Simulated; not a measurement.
# Run times of several calculations on WO₃

Cell: 16 atoms, space group P4/ncc, a = 5.237 Å, b = 5.237 Å, c = 7.899 Å, α = 90.00°, β = 90.00°, γ = 90.00°.

All runs are DFT with the program on 1 thread of Arm Neoverse V1 (aarch64; 8 cores open to the job, memory cap 2.5 GiB, no GPU), a shared host.

Q: Rank the runs by wall time, shortest first.
A. single point, PBE with spin–orbit coupling, 420 eV, 4×4×3 k-points, smearing 0.02 eV
B. single point, r2SCAN, 500 eV, 4×4×3 k-points, smearing 0.02 eV
C. single point, PBE, 420 eV, 4×4×3 k-points, smearing 0.02 eV

A: C (19 s, 0.55 GiB), B (39 s, 0.94 GiB), A (2.8 min, 1.2 GiB).
